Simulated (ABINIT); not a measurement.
# Bi (Im-3m) in ABINIT: notebook, part 2 of 2

ABINIT 10.8.3 (patched build). Earlier steps stand in the parts before.

## Step 4: Equation of state, PBE+D3

Contents of run.abi:

```
# Datasets: one volume each
ndtset 7
getwfk -1
scalecart1 3*0.9795861087
scalecart2 3*0.9864848297
scalecart3 3*0.9932883884
scalecart4 3*1.0000000000
scalecart5 3*1.0066227096
scalecart6 3*1.0131594038
scalecart7 3*1.0196128224

# Pseudopotentials
pp_dirpath "./"
pseudos "Bi.GGA_PBE-JTH.xml"

# Structure
acell 6.4854235633 6.4854235633 6.4854235633
rprim
    -0.5773502692     0.5773502692     0.5773502692
     0.5773502692    -0.5773502692     0.5773502692
     0.5773502692     0.5773502692    -0.5773502692
ntypat 1
znucl 83
natom 1
typat 1
xred
     0.0000000000     0.0000000000     0.0000000000

# Plane-wave basis
ecut 15.0
pawecutdg 30.0

# k points
kptopt 1
ngkpt 9 9 9
nshiftk 1
shiftk 0.0 0.0 0.0

# Exchange and correlation
ixc 11
vdw_xc 6

# Bands and occupations
nband 12
occopt 3
tsmear 0.05 eV

# SCF cycle
nstep 100
tolvrs 1.0e-9

# Output
iomode 3
prtwf 1
prtden 0
prteig 0
prtebands 0
enunit 1
```

Potentials or basis: JTH PAW PBE v2.0.

The run is started by

```console
$ abinit run.abi > log 2>&1
```

run.abo:

```text
.Version 10.8.3 of ABINIT
 DATASET    1 : space group Im -3 m (#229); Bravais cI (body-center cubic)
================================================================================
 Values of the parameters that define the memory need for DATASET  1.
     intxc =       0    ionmov =       0      iscf =      17    lmnmax =      18
     lnmax =       6     mgfft =      24  mpssoang =       3    mqgrid =    3001
     natom =       1  nloc_mem =       2    nspden =       1   nspinor =       1
    nsppol =       1      nsym =      48    n1xccc =       1    ntypat =       1
    occopt =       3   xclevel =       2
       mpw =         563          nfft =       13824          nkpt =          35
 PAW method is used; the additional fine FFT grid is defined by:
   mgfftf=        32    nfftf =     32768
================================================================================
================================================================================
[... 71 lines left out ...]
 DATASET    7 : space group Im -3 m (#229); Bravais cI (body-center cubic)
================================================================================
 Values of the parameters that define the memory need for DATASET  7.
     intxc =       0    ionmov =       0      iscf =      17    lmnmax =      18
     lnmax =       6     mgfft =      24  mpssoang =       3    mqgrid =    3001
     natom =       1  nloc_mem =       2    nspden =       1   nspinor =       1
    nsppol =       1      nsym =      48    n1xccc =       1    ntypat =       1
    occopt =       3   xclevel =       2
       mpw =         630          nfft =       13824          nkpt =          35
 PAW method is used; the additional fine FFT grid is defined by:
   mgfftf=        36    nfftf =     46656
================================================================================
================================================================================

--------------------------------------------------------------------------------
------------- Echo of variables that govern the present computation ------------
--------------------------------------------------------------------------------
 -outvars: echo values of preprocessed input variables --------
            acell      6.4854235633E+00  6.4854235633E+00  6.4854235633E+00 Bohr
              amu      2.08980370E+02
             ecut      1.50000000E+01 Hartree
           enunit           1
           getwfk          -1
              ixc          11
           jdtset        1    2    3    4    5    6    7
[... 112 lines left out ...]
 Radius for shape functions =  2.20555141
 Compensation charge density is not taken into account in XC energy/potential

   4.19464370E+02                                ecore*ucvol(ha*bohr**3)
--------------------------------------------------------------------------------

================================================================================

--- !BeginCycle
iteration_state: {dtset: 1, }
solver: {iscf: 17, nstep: 100, nline: 4, wfoptalg: 10, }
tolerances: {tolvrs: 1.00E-09, }
...
[... 1185 lines left out ...]
-Cartesian components of stress tensor (GPa)         [Pressure= -4.6840E+00 GPa]
- sigma(1 1)=  4.68395120E+00  sigma(3 2)=  0.00000000E+00
- sigma(2 2)=  4.68395120E+00  sigma(3 1)=  0.00000000E+00
- sigma(3 3)=  4.68395120E+00  sigma(2 1)=  0.00000000E+00

== END DATASET(S) ==============================================================
================================================================================

 -outvars: echo values of variables after computation  --------
            acell      6.4854235633E+00  6.4854235633E+00  6.4854235633E+00 Bohr
           etotal1    -7.2154644097E+01
           etotal2    -7.2154970927E+01
           etotal3    -7.2155133512E+01
           etotal4    -7.2155115404E+01
           etotal5    -7.2154946759E+01
           etotal6    -7.2154670866E+01
           etotal7    -7.2154258353E+01
            fcart1    -0.0000000000E+00 -0.0000000000E+00 -0.0000000000E+00
            fcart2    -0.0000000000E+00 -0.0000000000E+00 -0.0000000000E+00
            fcart3    -0.0000000000E+00 -0.0000000000E+00 -0.0000000000E+00
            fcart4    -0.0000000000E+00 -0.0000000000E+00 -0.0000000000E+00
            fcart5    -0.0000000000E+00 -0.0000000000E+00 -0.0000000000E+00
            fcart6    -0.0000000000E+00 -0.0000000000E+00 -0.0000000000E+00
            fcart7    -0.0000000000E+00 -0.0000000000E+00 -0.0000000000E+00
            rprim1    -5.6556430356E-01  5.6556430356E-01  5.6556430356E-01
                       5.6556430356E-01 -5.6556430356E-01  5.6556430356E-01
                       5.6556430356E-01  5.6556430356E-01 -5.6556430356E-01
[... 17 lines left out ...]
                       5.8867373749E-01  5.8867373749E-01 -5.8867373749E-01
           strten1    -4.3481089149E-05 -4.3481089149E-05 -4.3481089149E-05
                       0.0000000000E+00  0.0000000000E+00  0.0000000000E+00
           strten2     1.4312425851E-07  1.4312425851E-07  1.4312425850E-07
                       0.0000000000E+00  0.0000000000E+00  0.0000000000E+00
           strten3     4.0376816639E-05  4.0376816639E-05  4.0376816639E-05
                       0.0000000000E+00  0.0000000000E+00  0.0000000000E+00
           strten4     7.5986857202E-05  7.5986857202E-05  7.5986857202E-05
                       0.0000000000E+00  0.0000000000E+00  0.0000000000E+00
           strten5     1.0722832661E-04  1.0722832661E-04  1.0722832661E-04
                       0.0000000000E+00  0.0000000000E+00  0.0000000000E+00
           strten6     1.3529289115E-04  1.3529289115E-04  1.3529289115E-04
                       0.0000000000E+00  0.0000000000E+00  0.0000000000E+00
           strten7     1.5920426551E-04  1.5920426551E-04  1.5920426551E-04
                       0.0000000000E+00  0.0000000000E+00  0.0000000000E+00
 Calculation completed.
```

What came out:

```yaml
Equilibrium_volume: 30.75 Å³/atom
Bulk_modulus: 54 GPa
Pressure_derivative_of_the_bulk_modulus: "4.7 (rough: it moves with the points fitted)"
```

Energy against volume, from the lowest point:
```csv
volume (Å³/atom),energy (meV/atom)
29.250,13.32
29.872,4.42
30.495,0.00
31.117,0.49
31.739,5.08
32.362,12.59
32.984,23.81
```

Caveat: the cutoff is too short for stress, so the log's stress isn't used; pressures at fixed basis lie under the slope of the energies.

## Step 5: Summary

| level | potentials or basis | cutoff (eV) | dispersion computed by | fine-grid cutoff | V0 of scaled cells (Å³/atom) | B0 (GPa) |
| --- | --- | --- | --- | --- | --- | --- |
| BP86+D4 | JTH PAW PBE v2.0 | 408 | dftd4 4.3.1 | 816.342 eV | - | - |
| PBE | PseudoDojo NC SR PBE v0.4.1 standard | 898 | - | - | 31.65 | 53 |
| PBE+D3 | JTH PAW PBE v2.0 | 408 | - | 816.342 eV | 30.75 | 54 |

Alike in all rows: task equation of state; no spin polarisation; cell as given; k mesh 9 × 9 × 9; smearing fermi-dirac 0.05 eV.

Caveats: pressures at fixed basis lie under the slope of the energies; the minimum lies near or beyond the end of the volumes run (some runs); the PAW data sets were made with another functional, which shifts forces and pressure a little (some runs).

Absolute energies hang on the potentials; compare differences alone.
